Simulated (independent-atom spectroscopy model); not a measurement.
## ScGeAu: neutron scattering length density

Material: ScGeAu, density 9.499 g/cm³ (from a cell in the Crystallography Open Database). Computed from tabulated neutron scattering lengths and cross sections; absorption goes as the wavelength, and magnetic scattering is left out.

Wavelength 6 Å.

| Item | Value |
| --- | --- |
| Scattering length density | 5.12 × 10⁻⁶ Å⁻² |
| Absorption coefficient | 7.78 cm⁻¹ |
| Incoherent coefficient | 0.0929 cm⁻¹ |
| N × coherent cross section (no crystal structure) | 0.631 cm⁻¹ |
| 1/e length, absorption and incoherent | 1.27 mm |
| X-ray scattering length density at Cu Kα (rₑNΣf₁, Henke) | 65.2 × 10⁻⁶ Å⁻² |
